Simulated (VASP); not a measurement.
# BaNi2P2: single point with LDA

Crystal: BaNi2P2.

```
CELL_PARAMETERS angstrom
-1.95475 1.95475 6.04113
1.95475 -1.95475 6.04113
1.95475 1.95475 -6.04113
ATOMIC_POSITIONS crystal
Ba 0.00000 0.00000 0.00000
Ni 0.25000 0.75000 0.50000
Ni 0.75000 0.25000 0.50000
P 0.33923 0.33923 0.00000
P 0.66077 0.66077 0.00000
```

The cell is a database's computed one.

```json
{"Program": "VASP 6.6.1", "Task": "single point", "Functional": "LDA", "Potentials or basis": "VASP PAW LDA potentials, release 64 (Ba_sv, Ni, P)", "Cutoff": "520 eV", "k mesh": "7 × 7 × 7", "Occupations": "fermi-dirac, width 0.05 eV", "Spin": "no spin polarisation"}
```

```json
{
 "Pressure": "-5.2 GPa",
 "Largest force": "0.173 eV/Å",
 "Band gap on the k mesh": "none (metal or under the smearing width)"
}
```

Forces on the atoms (eV/Å):
```
Ba   0.000  0.000  0.000
Ni   0.000  0.000  0.000
Ni   0.000  0.000  0.000
P    0.000  0.000 -0.173
P    0.000  0.000  0.173
```

Stress tensor (GPa, compression positive):
```
-5.25  0.00  0.00
 0.00 -5.25  0.00
 0.00  0.00 -5.11
```

Levels at points of the mesh, in eV from the Fermi level:
| k point | band 17 | band 18 | band 19 | band 20 | band 21 | band 22 | band 23 | band 24 |
| --- | --- | --- | --- | --- | --- | --- | --- | --- |
| (0.00, 0.00, 0.00) | -1.37 | -1.37 | -1.11 | 0.33 | 1.87 | 1.87 | 2.52 | 3.06 |

Run time: 3.7 min on 1 thread of Intel(R) Xeon(R) Platinum 8259CL CPU @ 2.50GHz (Skylake/Cascade Lake), on a shared host, peak memory 0.34 GiB.

Spin-orbit coupling is left out, which matters for the levels of Ba. Spin polarisation is off, so any magnetic state and its effect on volume and gap are missing.
